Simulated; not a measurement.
# Does relaxation matter for the field gradients of P₃N₅?

Start: a COD entry, atoms as given.

```
P N
1.0
     4.06038   -2.91716    0.00000
     4.06038    2.91716    0.00000
    -3.98803    0.00000    8.24634
P N
6 10
Direct
  0.48180 0.51820 0.00000
  0.51820 0.48180 0.50000
  0.66400 0.06400 0.69100
  0.06400 0.66400 0.19100
  0.34260 0.92740 0.80400
  0.92740 0.34260 0.30400
  0.99400 0.98800 0.73100
  0.98800 0.99400 0.23100
  0.53000 0.21200 0.55000
  0.21200 0.53000 0.05000
  0.51100 0.74900 0.93400
  0.74900 0.51100 0.43400
  0.50700 0.20900 0.85300
  0.20900 0.50700 0.35300
  0.50900 0.77900 0.65200
  0.77900 0.50900 0.15200
```

Sites (sets of like atoms) are named by element and the number of their first atom in this list.

Level of theory: DFT, PBE, plane waves and PAW, scalar-relativistic, 420 eV cutoff, Γ-centred 6×6×4 k-points, Fermi–Dirac smearing 0.02 eV.

The largest force at the start is 4.6 eV/Å. Relaxing the ions at fixed cell moves them by 0.222 Å at most (atom 11, N) and 0.118 Å rms. End positions:

```
CELL_PARAMETERS angstrom
4.06038 -2.91716 0.00000
4.06038 2.91716 0.00000
-3.98803 0.00000 8.24634
ATOMIC_POSITIONS crystal
P 0.47481 0.51908 0.99737
P 0.51908 0.47481 0.49737
P 0.66274 0.06611 0.68850
P 0.06611 0.66274 0.18850
P 0.33952 0.93323 0.80290
P 0.93323 0.33952 0.30290
N 0.00109 0.01109 0.73329
N 0.01109 0.00109 0.23329
N 0.48713 0.21830 0.54755
N 0.21830 0.48713 0.04755
N 0.47694 0.78373 0.94455
N 0.78373 0.47694 0.44455
N 0.50939 0.20971 0.84810
N 0.20971 0.50939 0.34810
N 0.51553 0.77757 0.65275
N 0.77757 0.51553 0.15275
```

```
site  atom  moved (Å)              first shell before               first shell after  V_zz before (10²¹ V/m²)  η before
  P1     1      0.035              4 N at 1.54–1.66 Å              4 N at 1.57–1.67 Å                    -4.94      0.55
  P3     3      0.027              4 N at 1.51–1.74 Å              4 N at 1.55–1.71 Å                     4.97      0.82
  P5     5      0.032              4 N at 1.58–1.70 Å              4 N at 1.55–1.71 Å                     3.55      0.97
  N7     7      0.124  2 P at 1.51–1.60 Å, angle 171°       2 P at 1.55 Å, angle 169°                     7.20      0.40
  N9     9      0.201       2 P at 1.55 Å, angle 143°       2 P at 1.58 Å, angle 135°                     6.21      0.34
 N11    11      0.222  2 P at 1.54–1.58 Å, angle 142°  2 P at 1.56–1.57 Å, angle 143°                     6.05      0.17
 N13    13      0.052              3 P at 1.66–1.74 Å              3 P at 1.67–1.71 Å                    -8.03      0.11
 N15    15      0.030              3 P at 1.64–1.71 Å              3 P at 1.67–1.71 Å                    -7.70      0.07
```

Question: What are V_zz and η after the relaxation?

Answer: 

| site | atom | V_zz after | η after | change of V_zz |
| --- | --- | --- | --- | --- |
| P1 | 1 | -4.86 | 0.61 | +0.08 |
| P3 | 3 | 4.28 | 0.96 | -0.69 |
| P5 | 5 | 4.39 | 0.84 | +0.84 |
| N7 | 7 | 7.25 | 0.38 | +0.05 |
| N9 | 9 | 6.03 | 0.30 | -0.18 |
| N11 | 11 | 6.25 | 0.23 | +0.20 |
| N13 | 13 | -8.02 | 0.01 | +0.01 |
| N15 | 15 | -7.93 | 0.03 | -0.23 |

The largest change of V_zz is on P5, from 3.55 to 4.39. The whole tensor moves most on N11, by 1.63 along its most changed direction. In per cent, |V_zz| changes by -14 to +24 on P, -3 to +3 on N (all sites that start above 0.5). On N11 V_xx and V_yy change places (or their axes turn by over 50°), so the two values of η hide a larger change. Forces this large mark an entry whose positions are poorly determined or wrongly transcribed.

Before: The database positions are far from the calculated equilibrium, so these values describe the entry as written and may be far from the real compound's.
After: At this cell the principal stresses reach 5 GPa in size with PBE, which can matter for small gradients. The database positions were far from equilibrium, so the relaxed structure may not be the compound's real one.

Time and hardware: of two timed runs behind this (inputs of 16 atoms), the shorter needed 46 s of wall time and the longer 2.7 min, on one thread of Intel Xeon Platinum 8375C (Ice Lake). Launch command: `dft run input.yaml --threads 1 --pin off --max-ram 2560MiB --backend cpu --events-out ev --progress --plain --runs-dir out`. The hosts were shared, so the times are rough. The program was a development build.
